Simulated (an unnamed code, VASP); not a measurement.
## One calculation of BaO2, two programs

```xyz
3
Lattice="-1.9008 1.9008 3.3893 1.9008 -1.9008 3.3893 1.9008 1.9008 -3.3893" Properties=species:S:1:pos:R:3 pbc="T T T"
Ba    0.0000    0.0000    0.0000
O     0.0000    0.0000    4.1302
O     0.0000    0.0000    2.6484
```

Alike in both runs: task relaxation of cell and atoms; functional revPBE; k mesh 10 × 10 × 10; occupations fermi-dirac, width 0.05 eV; no spin polarisation.

|  | VASP | unnamed code |
| --- | --- | --- |
| version | VASP 6.6.1 | unnamed code |
| potentials or method | VASP PAW PBE potentials, release 64 (Ba_sv, O) | unnamed-code PAW |
| plane-wave cutoff (eV) | 600 | 420 |
| valence electrons in the cell | 22 | 22 |

VASP gave:

- gap on the k mesh at the Fermi level, each at its own relaxed structure (eV): 2.41
- relaxed volume (Å³/atom): 17.98
- relaxed cell length with the largest relative difference (Å): 4.497
- energy change over the relaxation (meV/atom): -35

Problem. Which values does the unnamed code return?

Solution. gap on the k mesh at the Fermi level, each at its own relaxed structure (eV): 2.48; relaxed volume (Å³/atom): 17.61; relaxed cell length with the largest relative difference (Å): 4.469; energy change over the relaxation (meV/atom): -20.

One of these differences is far larger than is usual between the two programs; its cause wasn't traced.

Caveats: spin-orbit coupling is left out, which moves the levels of the heavy elements; the PAW data sets were made with another functional, which shifts forces and pressure a little (VASP); the volume moved by +10 % from the deposited cell, more than functionals usually miss (VASP); the plane-wave basis is chosen anew once the cell has moved, so the energies of steps on either side of that aren't comparable (unnamed code); the pressure holds a Pulay correction of +0.4 GPa for the finite cutoff (unnamed code); the PAW data sets come from PBE, with cores solved anew for the run's functional, which leaves a small shift of forces and pressure (unnamed code). A k mesh can miss the band edges. Zero-point motion and thermal expansion aren't in these numbers.

Cost of the runs:

|  | VASP | unnamed code |
| --- | --- | --- |
| wall time | not given | 35 s |
| run on | 1 core | 1 thread |
| processor | Intel Xeon 6975P-C (Granite Rapids) | Intel Xeon at 2.3 GHz |
| launch command | `mpirun -np 1 vasp_std > vasp.out` | `dft run input.yaml --threads 1 --pin off --max-ram 3584MiB --backend cpu --events-out ev --progress --plain --runs-dir out` |

Each run was timed once on a shared host, so it is rough. The unnamed code's time covers its whole relaxation, of 10 steps. The unnamed code was a development build. These times show the scale of the cost.
